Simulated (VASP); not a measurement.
Here is a VASP 6.6.1 calculation.

The input INCAR:

```
SYSTEM = MgF2
PREC = Accurate
ENCUT = 520
EDIFF = 1E-7
ISMEAR = -1
SIGMA = 0.05
LREAL = .FALSE.
LASPH = .TRUE.
NELM = 80
ALGO = Normal
ISIF = 2
LWAVE = .FALSE.
LCHARG = .TRUE.
GGA = PE
LELF = .TRUE.
LVHAR = .TRUE.
NBANDS = 15
```

File KPOINTS:

```
Automatic mesh
0
G
  8 10 10
  0 0 0
```

File POSCAR:

```
MgF2
1.0
    3.2448550000      0.0000000000      0.0000000000
    0.0000000000      1.4153585000      3.4956320000
    0.0000000000     -1.4153585000      3.4956320000
Mg F
1 2
Direct
    0.5000000000      0.9871180000      0.9871180000
    0.5000000000      0.7001215000      0.7001215000
    0.0000000000      0.4377610000      0.4377610000
```

Potentials or basis: VASP PAW PBE potentials, release 64 (Mg, F).

Launch:

```console
$ cat potpaw_PBE.64/Mg/POTCAR potpaw_PBE.64/F/POTCAR > POTCAR
$ mpirun -np 1 vasp_std > vasp.out
```

Task: Predict the pressure.

Result: -0.7 GPa.

Task: Predict the largest force.

Result: 0.033 eV/Å.

Stress tensor (GPa, compression positive):
```
-0.79  0.00  0.00
 0.00 -0.60  0.00
 0.00  0.00 -0.67
```

Time and hardware: the PBE single point behind this (3 atoms in its input) took 24 s of wall time on one MPI rank of Intel Xeon 6975P-C (Granite Rapids). The host was shared with other jobs, which can slow a run.
